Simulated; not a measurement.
A first try at a relaxation of cell and ions of TiTeSe, space group P3m1, using the program through its Python package.

`titese.cif`
```cif
data_TiTeSe
_cell_length_a 3.685128
_cell_length_b 3.685128
_cell_length_c 6.634751
_cell_angle_alpha 90.00000
_cell_angle_beta 90.00000
_cell_angle_gamma 120.00000
_symmetry_space_group_name_H-M 'P 1'
_symmetry_Int_Tables_number 1
loop_
_symmetry_equiv_pos_as_xyz
'x, y, z'
loop_
_atom_site_label
_atom_site_type_symbol
_atom_site_fract_x
_atom_site_fract_y
_atom_site_fract_z
Ti1 Ti    0.000000    0.000000    0.978715
Te2 Te    0.666667    0.333333    0.251668
Se3 Se    0.333333    0.666667    0.769618
```

`titese.py`
```python
"""Relax cell and ions of TiTeSe."""

import json

import dft as az
from ase.io import read
import matplotlib.pyplot as plt
import numpy as np

SETTINGS = {
    "mesh": (5, 5, 3),
    "occupations": "Fixed",
}

def edges_and_angles(cell):
    cell = np.asarray(cell)
    a, b, c = np.linalg.norm(cell, axis=1)
    cosines = cell[1] @ cell[2] / (b * c), cell[0] @ cell[2] / (a * c), cell[0] @ cell[1] / (a * b)
    return (a, b, c, *np.degrees(np.arccos(cosines)))


def main() -> None:
    atoms = read("titese.cif")
    crystal = az.Crystal.from_ase(atoms)

    # a pressure is positive in compression
    job = (
        crystal.calculation()
        .functional(az.Functional.R2SCAN)
        .pseudopotentials("paw")
        .kpoints(mesh=SETTINGS["mesh"])
        .occupations(SETTINGS["occupations"])
        .relax(max_steps=40, pressure=10, stress_tolerance=0.05)
        .band_table()
        .density_of_states(energy_step=0.1, method="tetrahedron", nscf_kmesh_spacing=0.2)
    )
    outcome = job.run(threads=1, events_out="stream.ndjson")
    with open("stream.ndjson") as stream:
        events = [json.loads(line) for line in stream]
    steps = [e["data"] for e in events if e["event"] == "relax_step"]
    r = outcome.report
    print("step   energy (eV)     max comp. (eV/A)   P (GPa)  SCF")
    for s in steps:
        print(f"{s['step']:4d} {s['lagrangian_ev']:15.5f} {s['allowed_force_max_ev_ang']:12.4f} {s['pressure_gpa']:10.3f} {s['n_scf']:5d}")

    first, last = steps[0], steps[-1]
    symbols = [site.symbol for site in outcome.lattice.sites]
    print(f"energy gained {first['lagrangian_ev'] - last['lagrangian_ev']:.4f} eV in {len(steps) - 1} steps")
    for label, vectors in (("before", first["cell_ang"]), ("after", outcome.lattice.cell_ang)):
        print(label, "a b c (A) {:.4f} {:.4f} {:.4f}  angles {:.2f} {:.2f} {:.2f}".format(*edges_and_angles(vectors)), f" V = {abs(np.linalg.det(vectors)):.3f} A^3")
    print("final stress xx yy zz (GPa, compression positive):", np.round(np.diag(r["stress_gpa"]), 3) + 0.0)

    print("atom   start x y z (A)              end x y z (A)")
    for symbol, a, b in zip(symbols, first["positions_ang"], last["positions_ang"]):
        print(f"{symbol:3s}", " ".join(f"{v:8.4f}" for v in a), "  ", " ".join(f"{v:8.4f}" for v in b))

    fig, (top, bottom) = plt.subplots(2, 1, sharex=True, figsize=(4.5, 4))
    top.plot([s["lagrangian_ev"] - last["lagrangian_ev"] for s in steps], "o-")
    top.set_ylabel("E - E(final) (eV)")
    bottom.semilogy([max(s["allowed_force_max_ev_ang"], 1e-6) for s in steps], "s-")
    bottom.set(xlabel="step", ylabel="largest force (eV/A)")
    fig.tight_layout()
    fig.savefig("relax.png", dpi=100)

    print("relaxed fractional positions")
    for site in outcome.lattice.sites:
        print(f"  {site.symbol:2s}", " ".join(f"{v % 1:8.5f}" for v in np.round(site.position_frac, 5)))

    energy = r["free_energy_ev"]
    print("TiTeSe: {:.6f} eV = {:.6f} Ry = {:.6f} Ha".format(energy, energy / 13.605693, energy / 27.211386))
    print("Fermi level {:.4f} eV, {} k-points, {} symmetry operations".format(r["fermi_energy_ev"], r["n_kpoints"], r["n_symmetry_ops"]))

    # direct or indirect, as far as the mesh can tell
    levels = np.array(r["eigenvalues_ev"])
    filled = round(r["n_electrons"] / 2)
    top, bottom = levels[:, filled - 1], levels[:, filled]
    print("top of band", filled, "at k =", r["kpoints_frac"][top.argmax()], f"{top.max():.4f} eV")
    print("bottom of band", filled + 1, "at k =", r["kpoints_frac"][bottom.argmin()], f"{bottom.min():.4f} eV")
    print(f"gap by band count {bottom.min() - top.max():.3f} eV, least direct gap {(bottom - top).min():.3f} eV")

    dos = outcome.density_of_states()
    energy = np.asarray(dos.energies_ev) - dos.fermi_ev
    top = min(levels[-1] for levels in r["eigenvalues_ev"]) - dos.fermi_ev  # the computed bands end here
    for spin, channel in enumerate(dos.channels):
        g = np.asarray(channel.g_bin_mean_per_ev)
        peak = np.where(np.abs(energy) < 8, g, 0).argmax()
        print(f"channel {spin}: g(E_F) = {np.interp(0.0, energy, g):.3f} states/eV, highest peak within 8 eV {g[peak]:.2f} at {energy[peak]:.2f} eV")
    grid = np.arange(-6, min(4, top), 0.5)
    columns = [grid] + [np.interp(grid, energy, ch.g_bin_mean_per_ev) for ch in dos.channels]
    np.savetxt("dos_titese.dat", np.column_stack(columns), fmt="%.3f", header="E-EF (eV), states/eV by channel")


if __name__ == "__main__":
    main()
```

Output of `python titese.py`:
```text
DeckWarning: the atoms were moved onto the symmetric positions of the space group found under crystal.symmetry.tolerance 1.0e-5 (fractional; no operation is sought that the atoms, as they stand in a round, miss by more than twice it, and no atom is moved by as much as it), and the run uses the moved positions. Before [...]
DeckWarning: basis.ecutwfc = 500 eV, auto-derived from the records' recommended cutoffs: set by Ti (their level for a meta-GGA)
RunWarning: iter 1: σ=0 fill of 22 bands saw a band overlap (occupied 9.6795 eV > unoccupied 9.2591 eV) — on an unconverged iterate often a transient of an unconverged empty band; one that stands at the close is told there (band_overlap_at_count); if the run fails to converge, the spectrum is likely genuinely metallic [...]
RunWarning: the bands overlap at the fill by count (22 filled at each k-point of a channel): the highest filled level, 12.592155 eV at k-index 0, stands 0.5530 eV over the lowest empty one, 12.039154 eV at k-index 7, so that a fill of the lowest levels lies lower and no gap is reported. A metal, or a carrier in a [...]
RunWarning: the bands of the NSCF analysis pass on 58 k-points overlap at the fill by count (22 filled at each k-point of a channel): the highest filled level, 12.592155 eV at k-index 0, stands 0.5651 eV over the lowest empty one, 12.027104 eV at k-index 21, so that a fill of the lowest levels lies lower and no gap is [...]
step   energy (eV)     max comp. (eV/A)   P (GPa)  SCF
   1    -14980.47526       0.1903      0.135     9
   2    -14980.27132       0.4321      8.326     9
   3    -14980.13485       0.2280     10.018     8
   4    -14980.10418       0.0723     10.842     6
   5    -14980.14429       0.0205      9.945     6
   6    -14980.13856       0.0130      9.986     6
   7    -14980.13941       0.0004      9.998     5
   8    -14980.13749       0.0003      9.980     8
energy gained -0.3378 eV in 7 steps
before a b c (A) 3.6851 3.6851 6.6348  angles 90.00 90.00 120.00  V = 78.030 A^3
after a b c (A) 3.5480 3.5480 5.8773  angles 90.00 90.00 120.00  V = 64.072 A^3
final stress xx yy zz (GPa, compression positive): [9.983 9.983 9.976]
atom   start x y z (A)              end x y z (A)
Ti    0.0000   0.0000   6.4935     -0.0000   0.0000   5.7431
Te    1.8426   1.0638   1.6698      1.7740   1.0242   1.6591
Se    0.0000   2.1276   5.1062      0.0000   2.0484   4.3523
relaxed fractional positions
  Ti  0.00000  0.00000  0.97717
  Te  0.66667  0.33333  0.28229
  Se  0.33333  0.66667  0.74054
TiTeSe: -14980.137492 eV = -1101.019808 Ry = -550.509904 Ha
Fermi level 12.5922 eV, 12 k-points, 6 symmetry operations
top of band 22 at k = [0.0, 0.0, 0.0] 12.5922 eV
bottom of band 23 at k = [0.0, 0.4, -0.33333333333333337] 12.0392 eV
gap by band count -0.553 eV, least direct gap 0.324 eV
channel 0: g(E_F) = 2.240 states/eV, highest peak within 8 eV 9.18 at 1.08 eV
```
(Warnings from the package without file and line, shortened, repeats left out.)

The script ran to its end, but the result can't be trusted. Why?

The fault: fixed occupations, though the bands overlap at this level of theory. The correction:

```diff
--- before
+++ after
@@ -11,3 +11,4 @@
     "mesh": (5, 5, 3),
-    "occupations": "Fixed",
+    "occupations": "fermi_dirac",
+    "width_ev": 0.05,
 }
@@ -31,3 +32,3 @@
         .kpoints(mesh=SETTINGS["mesh"])
-        .occupations(SETTINGS["occupations"])
+        .occupations(SETTINGS["occupations"], width=SETTINGS["width_ev"])
         .relax(max_steps=40, pressure=10, stress_tolerance=0.05)
```

After the fix:

```console
$ python titese.py
DeckWarning: the atoms were moved onto the symmetric positions of the space group found under crystal.symmetry.tolerance 1.0e-5 (fractional; no operation is sought that the atoms, as they stand in a [...]
DeckWarning: basis.ecutwfc = 500 eV, auto-derived from the records' recommended cutoffs: set by Ti (their level for a meta-GGA)
step   energy (eV)     max comp. (eV/A)   P (GPa)  SCF
   1    -14980.53066       0.0589     -0.115     8
   2    -14980.33899       0.3712      8.027     9
   3    -14980.17743       0.3078     10.068     8
   4    -14980.17655       0.1148     10.640     6
   5    -14980.19714       0.0388      9.992     5
   6    -14980.19218       0.0167     10.015     5
   7    -14980.19349       0.0009     10.002     5
   8    -14980.19145       0.0006      9.983     7
energy gained -0.3392 eV in 7 steps
before a b c (A) 3.6851 3.6851 6.6348  angles 90.00 90.00 120.00  V = 78.030 A^3
after a b c (A) 3.5176 3.5176 5.9077  angles 90.00 90.00 120.00  V = 63.304 A^3
final stress xx yy zz (GPa, compression positive): [9.986 9.986 9.977]
atom   start x y z (A)              end x y z (A)
Ti    0.0000   0.0000   6.4935     -0.0000   0.0000   5.7891
Te    1.8426   1.0638   1.6698      1.7588   1.0154   1.6753
Se    0.0000   2.1276   5.1062      0.0000   2.0309   4.3510
relaxed fractional positions
  Ti  0.00000  0.00000  0.97993
  Te  0.66667  0.33333  0.28358
  Se  0.33333  0.66667  0.73649
TiTeSe: -14980.191448 eV = -1101.023773 Ry = -550.511887 Ha
Fermi level 12.2796 eV, 12 k-points, 6 symmetry operations
top of band 22 at k = [0.0, 0.0, 0.0] 12.8131 eV
bottom of band 23 at k = [0.0, 0.4, -0.33333333333333337] 12.1230 eV
gap by band count -0.690 eV, least direct gap 0.336 eV
channel 0: g(E_F) = 0.865 states/eV, highest peak within 8 eV 7.21 at 1.51 eV
```
(Warnings from the package without file and line, shortened.)

`dos_titese.dat`, as written:
```text
# E-EF (eV), states/eV by channel
-6.000 0.988
-5.500 2.331
-5.000 1.907
-4.500 1.031
-4.000 1.173
-3.500 2.352
-3.000 3.850
-2.500 2.455
-2.000 2.323
-1.500 2.203
-1.000 1.464
-0.500 0.747
0.000 0.865
0.500 2.611
1.000 0.808
1.500 6.820
2.000 2.979
2.500 0.632
```

What to keep in mind:
- Total energies depend on the potentials; only differences at equal settings carry meaning. A total without «per atom» is that of the cell as typed.
- No spin polarisation was allowed.
- Part of the cell is held or a pressure is applied, so the end point needn't be the zero-pressure lattice.
- At a fixed pressure a relaxation lowers the enthalpy F + PV, while F alone can rise.
- The mesh is modest for a metal, so energies can be off by several to tens of meV an atom and pressures by half a GPa or more; differences at equal mesh fare better.
- The zero of the levels is a convention of the potentials, so an absolute Fermi energy is no work function.
- Energies along a relaxation are free energies. Rows at an unchanged volume are solved on a plane-wave basis chosen afresh for that cell, so the energy jumps there and such rows are no steps of the walk.
- A gap by band count of zero or less means overlapping bands, a metal.
- The structure is layered, and without a dispersion term the spacing of the layers is poorly determined.
- Symmetry holds the cell in this phase, whether or not it is the stable one at this pressure.
- This cell is a computed structure, which may not be the phase found in nature.
- Levels are Kohn-Sham eigenvalues on this mesh, without spin-orbit coupling.
- The computed bands are complete only to about 3.0 eV above the Fermi level; beyond that the density of states is undercounted.
- Timing: 54 s on 1 thread of Arm Neoverse V2, with other jobs on the host, peak memory 0.64 GiB.

(Lines on the test bed's own set-up are left out of the output.)
